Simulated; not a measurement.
## Straining VFe

Computed with DFT PBEsol, scalar-relativistic, plane waves, PAW. Run with 420 eV cutoff, 14×14×14 k-mesh, Gaussian smearing of 0.10 eV, collinear spin.

The relaxed crystal:

```
CELL_PARAMETERS angstrom
2.83888 0.00000 0.00000
0.00000 2.83888 0.00000
0.00000 0.00000 2.83888
ATOMIC_POSITIONS crystal
V 0.50000 0.50000 0.50000
Fe 0.00000 0.00000 0.00000
```

Deformation: biaxial strain in the a-b plane, with the length and tilt of c and the atoms relaxed, all within the symmetry that the strain leaves. Energies are extrapolated to zero smearing. Stress is positive in compression, on the Cartesian axes of the cell above.

Strains computed: -4.0, -2.0, +2.0 %.

**Question.** At which strain does the energy stand 20.0 meV/atom over the relaxed crystal with σxx = 5.51, σyy = 5.51, σzz = 0.01 GPa?

**Answer.** -4.0 %.

Time and hardware: 4 of the runs behind this (inputs of 2 atoms) took 21 s to 4.4 min of wall time each, on one thread (processor not recorded). The program was a development build.
